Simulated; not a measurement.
## Does relaxation matter for the field gradients of AlP with Sn replacing P?

Start: a supercell of AlP (zinc blende type, F-43m) built from a structure deposited in the COD (the entry's cell lengths or inner coordinates differ somewhat from later room-temperature determinations), with all atoms left at the host's positions.

Space group F-43m (No. 216); a = 16.3530 Å.

| site | Wyckoff | site symmetry | x | y | z |
| --- | --- | --- | --- | --- | --- |
| Al1 | 16e | .3m | 0.4167 | 0.0833 | 0.4167 |
| Al3 | 24g | 2.mm | 0.7500 | 0.0833 | 0.7500 |
| Al5 | 48h | ..m | 0.7500 | 0.9167 | 0.5833 |
| Al14 | 4d | -43m | 0.7500 | 0.7500 | 0.7500 |
| Al18 | 16e | .3m | 0.0833 | 0.5833 | 0.9167 |
| Sn | 4a | -43m | 0.5000 | 0.0000 | 0.5000 |
| P29 | 48h | ..m | 0.6667 | 0.0000 | 0.6667 |
| P32 | 16e | .3m | 0.8333 | 0.8333 | 0.6667 |
| P36 | 16e | .3m | 0.1667 | 0.6667 | 0.8333 |
| P42 | 24f | 2.mm | 0.0000 | 0.6667 | 0.0000 |

One atom of each set is listed; the run and its k-mesh use a cell of 54 atoms with edges of 11.56, 11.56, 11.56 Å.

Level of theory: DFT, PBE, plane waves and PAW, scalar-relativistic, 420 eV cutoff, Γ-centred 2×2×2 k-points, Fermi–Dirac smearing 0.01 eV, cell charge -1.

The largest force at the start is 2.1 eV/Å. Relaxing the ions at fixed cell moves them by 0.139 Å at most (atom 4, Al) and 0.042 Å rms.

```json
{"site": "Al1", "moved (Å)": "0.139", "first shell before": "1 Sn at 2.36 Å, 3 P at 2.36 Å", "first shell after": "3 P at 2.35 Å", "V_zz before (10²¹ V/m²)": "-2.79", "η before": "0.00"}
{"site": "Al3", "moved (Å)": "0.009", "first shell before": "4 P at 2.36 Å", "first shell after": "4 P at 2.32–2.36 Å", "V_zz before (10²¹ V/m²)": "0.26", "η before": "0.03"}
{"site": "Al5", "moved (Å)": "0.009", "first shell before": "4 P at 2.36 Å", "first shell after": "4 P at 2.36 Å", "V_zz before (10²¹ V/m²)": "0.14", "η before": "0.88"}
{"site": "Al18", "moved (Å)": "0.005", "first shell before": "4 P at 2.36 Å", "first shell after": "4 P at 2.36 Å", "V_zz before (10²¹ V/m²)": "-0.031", "η before": "0.00"}
{"site": "Sn", "moved (Å)": "0.000", "first shell before": "4 Al at 2.36 Å", "first shell after": "4 Al at 2.50 Å", "V_zz before (10²¹ V/m²)": "0.00", "η before": "–"}
{"site": "P29", "moved (Å)": "0.039", "first shell before": "4 Al at 2.36 Å", "first shell after": "4 Al at 2.32–2.36 Å", "V_zz before (10²¹ V/m²)": "-1.13", "η before": "0.23"}
{"site": "P32", "moved (Å)": "0.004", "first shell before": "4 Al at 2.36 Å", "first shell after": "4 Al at 2.36 Å", "V_zz before (10²¹ V/m²)": "0.23", "η before": "0.00"}
{"site": "P36", "moved (Å)": "0.006", "first shell before": "4 Al at 2.36 Å", "first shell after": "4 Al at 2.36 Å", "V_zz before (10²¹ V/m²)": "0.27", "η before": "0.00"}
{"site": "P42", "moved (Å)": "0.001", "first shell before": "4 Al at 2.36 Å", "first shell after": "4 Al at 2.36 Å", "V_zz before (10²¹ V/m²)": "0.10", "η before": "0.16"}
```

Task: How do the gradients change?

Result: 

```tsv
site	V_zz after	η after	change of V_zz
Al1	-1.87	0.00	+0.92
Al3	0.64	0.04	+0.38
Al5	-0.26	0.20	–
Al18	-0.078	0.00	-0.05
Sn	0.00	–	0.00
P29	-1.67	0.03	-0.54
P32	0.19	0.00	-0.04
P36	0.24	0.00	-0.03
P42	-0.10	0.54	–
```

The largest change of V_zz along a kept axis is on Al1, from -2.79 to -1.87. In per cent, |V_zz| changes by -33 on Al, +47 on P (all sites that start above 0.5). Where |V_zz| stays above 0.1 and the axes keep their order, η moves most on P29, from 0.23 to 0.03. On Al5, P42 the largest principal value lies along another axis in the second run, so the two V_zz can't be compared directly. Other sites without a gradient aren't listed.

The defect repeats with the cell of 54 atoms, so it feels its images: sites between two images don't show the values beside a lone defect, and zeros or small values of η there can come from the images' arrangement. A uniform background compensates the cell's charge.
Before: Without spin–orbit coupling (the program notes it for Sn) the gradients can shift by some per cent, and by up to a factor of two, as the program warns. With a gap of 0.9 eV on this mesh, small gradients can still move by 0.1 × 10²¹ V/m² or more as the k-mesh gets denser. The neighbours have not yet relaxed around the defect (largest force 2.1 eV/Å), so a real crystal will differ.
After: The relaxation keeps the site symmetry -43m of the start, so the impurity can't leave its site; a start off the site could end lower. With a gap of 0.6 eV on this mesh, small gradients can still move by 0.1 × 10²¹ V/m² or more as the k-mesh gets denser.

Time and hardware: of two timed runs behind this (inputs of 54 atoms), the shorter took 83 s of wall time and the longer 3.1 min, on one thread of Arm Neoverse V1. Launch command: `dft run input.yaml --threads 1 --pin off --max-ram 3072MiB --backend cpu --events-out ev --progress --plain --runs-dir out`. The machines were shared, so the times are rough. The program was a development build.
